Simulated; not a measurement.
Solid ClF5: from lattice energy to sublimation

Computed with DFT PBE+D3(BJ), scalar-relativistic, plane waves, PAW.

Cutoff 420 eV; k points 4×4×4 on the computed 12-atom cell (Γ-centred); Gaussian smearing, width 0.02 eV; no spin polarisation.

```cif
data_structure
_symmetry_space_group_name_H-M 'Cmc2_1'
_symmetry_Int_Tables_number 36
_cell_length_a 6.5403
_cell_length_b 7.5686
_cell_length_c 7.7517
_cell_angle_alpha 90.000
_cell_angle_beta 90.000
_cell_angle_gamma 90.000
_cell_volume 383.71
loop_
_atom_site_label
_atom_site_type_symbol
_atom_site_symmetry_multiplicity
_atom_site_Wyckoff_symbol
_atom_site_fract_x
_atom_site_fract_y
_atom_site_fract_z
_atom_site_occupancy
Cl1 Cl 4 a 0.50000 0.32123 0.30958 1
F1 F 8 b 0.26115 0.81316 0.31751 1
F2 F 4 a 0.50000 0.15183 0.16506 1
F3 F 4 a 0.50000 0.17252 0.46151 1
F4 F 4 a 0.50000 0.47735 0.47283 1
```

The relaxed cell holds 2 ClF5 at 95.9 Å³ each. Per molecule the crystal lies 0.2525 eV below the molecule frozen in its crystal shape, and that shape lies 0.0038 eV above the relaxed free molecule.

Q: Put the lattice energy together, estimate the enthalpy of sublimation and the cohesive energy density, and say what binds the crystal.

A: E_latt = −0.2525 + 0.0038 = -0.2487 eV = -24.0 kJ/mol: the molecule pays 1.5 % of its binding as strain. For rigid molecules with classical lattice modes the gas has 3 RT of translation and rotation plus RT of pV, the crystal 6 RT in its lattice modes, so ΔH_sub ≈ −E_latt − 2RT = 24.0 − 5.0 = 19.0 kJ/mol at 298 K (a solid that melts lower is measured colder, with a smaller RT term). The cohesive energy density is −E_latt per molar volume, 24.0 kJ/mol / 57.8 cm³/mol = 415 MPa, and its root, 20 MPa^½, is the solid's counterpart of a solubility parameter (the liquid's is smaller). The D3 term adds -0.196 eV between molecules, 78 % of the binding at this geometry. The share depends on the functional that the correction is paired with. The Kohn–Sham gap is 3.67 eV in the free molecule, 3.70 eV in the molecule frozen in its crystal shape and 3.36 eV on the crystal's mesh. From the frozen molecule to the crystal it shows a narrowing, by band width and the neighbours' field; the polarisation that lowers true ionisation gaps in solids isn't in these levels.

Quantum lattice modes, thermal expansion and changes of the internal vibrations are left out, each worth up to a few kJ/mol.

Cost: 3 runs of about 0.67 core-minutes in all, on Intel Xeon Platinum 8581C (Emerald Rapids) (shared hosts).